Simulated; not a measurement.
# ZrS2: a sublattice moved along a line

Level of theory: DFT PBE+D3(BJ), scalar-relativistic, plane waves, PAW. Cutoff 420 eV, Γ-centred 12×12×6 k-points, Gaussian smearing of 0.05 eV. No spin polarisation. Energies are free energies at this smearing, counted from the undisturbed cell; pressure is positive in compression.

Reference structure (relaxed at this level):

```
Zr S
1.0
     3.63502    0.00000    0.00000
    -1.81751    3.14802    0.00000
     0.00000    0.00000    5.72275
Zr S
1 2
Direct
  0.00000 0.00000 0.00000
  0.33333 0.66667 0.25525
  0.66667 0.33333 0.74475
```

Every S atom is moved by x along the Cartesian unit vector (-0.519, -0.300, 0.800); the cell and all other atoms stay fixed.

```csv
x (Å),ΔE (meV/cell)
-0.3000,551.3
-0.1500,123.5
0.0000,0.0
0.0750,29.9
0.1125,68.2
0.1875,197.4
0.2250,291.9
0.2625,409.0
```

**Question.** Predict the force along x on the moved atoms (eV/Å) at each point.

**Answer.**
```tsv
x (Å)	force along x on the moved atoms (eV/Å)
-0.3000	4.15
-0.1500	1.72
0.0000	0.00
0.0750	-0.81
0.1125	-1.24
0.1875	-2.24
0.2250	-2.81
0.2625	-3.45
```

Run times: 8 of the runs behind this (PBE+D3(BJ) single point; inputs of 3 atoms) took 6.9 to 37 s of wall time each (median 28 s), on one thread of AMD EPYC 7R43 (Zen 3). The hosts were shared, so the times are rough. The program was a development build.
